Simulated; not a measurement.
Method: DFT PBE, scalar-relativistic, plane waves, PAW. All cells share a 420 eV cutoff and Γ-centred k meshes spaced at most about 0.3 Å⁻¹ (about 0.25 or finer for metals, 2π included). No spin polarisation.

Each guess is relaxed in cell and atoms at zero pressure, on a coarse mesh first where it starts far from rest and then on a converged one. The steps can't lower the symmetry of the start, but it can rise. Energies are static (0 K, no zero-point motion).

This guess for ZrC isn't its lowest structure:

```yaml
crystal:
  lattice:
    - [1.81700, 1.04905, 2.98954]
    - [-1.81700, 1.04905, 2.98954]
    - [0.00000, -2.09809, 2.98954]
  atoms:
    - { symbol: Zr, position: [0.00000, 0.00000, 0.00000] }
    - { symbol: C, position: [0.75124, 0.75124, 0.75124] }
```

Problem. What does it relax into?

Solution. R3m at 17.1 Å³/atom → F-43m (zinc blende type) at 16.5 Å³/atom. Conventional cell: a = 5.091 Å. Zr is surrounded by 4 C at 2.20 Å; C has 4 Zr at 2.20 Å.

```cif
data_structure
_symmetry_space_group_name_H-M 'F-43m'
_symmetry_Int_Tables_number 216
_cell_length_a 5.0910
_cell_length_b 5.0910
_cell_length_c 5.0910
_cell_angle_alpha 90.000
_cell_angle_beta 90.000
_cell_angle_gamma 90.000
_cell_volume 131.95
loop_
_atom_site_label
_atom_site_type_symbol
_atom_site_symmetry_multiplicity
_atom_site_Wyckoff_symbol
_atom_site_fract_x
_atom_site_fract_y
_atom_site_fract_z
_atom_site_occupancy
Zr1 Zr 4 b 0.50000 0.00000 0.00000 1
C1 C 4 c 0.25000 0.25000 0.25000 1
```

Problem. How far does this end lie above the lowest form of ZrC relaxed in the same way, and what is that form?

Solution. It lies 0.62 eV/atom above the lowest of the 7 forms computed, a structure that the Crystallography Open Database (COD) lists, of the rock salt type. Space group Fm-3m (No. 225), cubic, a = 4.709 Å. Around Zr lie 6 C at 2.35 Å; C has 6 Zr at 2.35 Å. That form has 13.1 Å³/atom and no gap on its mesh; the guess's end has 0.49 eV. Counting C atoms around Zr (those within 1.25 times the shortest such distance or 1.15 times the sum of covalent radii), the guess's end has Zr 4 and the lowest form has Zr 6. Shaken at random and relaxed again, the guess's end came back.

Kohn–Sham gaps at this level usually fall short of measured ones. Some types were kept out of the candidates beforehand, so the set may lack a known form.
